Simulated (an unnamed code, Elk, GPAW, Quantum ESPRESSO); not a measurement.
BiTe: energy against volume and a worked fit

```
Bi Te
1.0
     0.00000    3.23500    3.23500
     3.23500    0.00000    3.23500
     3.23500    3.23500    0.00000
Bi Te
1 1
Direct
  0.00000 0.00000 0.00000
  0.50000 0.50000 0.50000
```

The cell was scaled at fixed shape and fractions and run with GPAW, the program's PAW data sets (release 1.2.1) made for this functional, cutoff 600 eV; LDA, k mesh 7 × 7 × 7 on the cell of 2 atoms, fermi-dirac occupations of 0.05 eV, no spin polarisation, no spin-orbit coupling. Energies are those that the program minimises, any entropy of the smearing included. For a metal such a mesh isn't converged to the digits shown.

```tsv
V (Å³/atom)	energy over the lowest row (meV/atom)
31.8237	0.00
32.5008	1.51
33.1779	7.62
33.8550	17.83
34.5321	31.71
35.2092	?
35.8863	68.88
```

Fit the third-order Birch-Murnaghan form, give V0, B0 and B′, and predict the energy left open.

With y = (V0/V)^(2/3), E = E0 + (9 V0 B0/16) [(y - 1)³ B′ + (y - 1)² (6 - 4y)]. Least squares through the rows shown give V0 = 31.9532 Å³/atom, E0 = -0.09 meV, B0 = 56.36 GPa (1 eV/Å³ = 160.218 GPa) and B′ = 4.44, with a largest miss of 0.01 meV. At V = 35.2092 the form with these constants gives 48.85 meV; the run gave 48.84 meV an atom. Other set-ups at this level, from all their volumes (Å³/atom, GPa): Elk, all-electron APW+lo, large basis: V0 32.139, B0 55.99; the unnamed code, all-electron LAPW, scalar-relativistic: V0 32.114, B0 56.27; Quantum ESPRESSO, PseudoDojo 0.4.1 SR LDA standard: V0 32.131, B0 56.36.

Wall times with 2 atoms in the input: LDA equation of state in the unnamed code, 53 s on one thread, on Arm Neoverse V1 or Arm Neoverse V2. The times give a sense of scale. The hosts were shared, so the times are rough. The unnamed code was a development build. Quantum ESPRESSO was version 7.5.
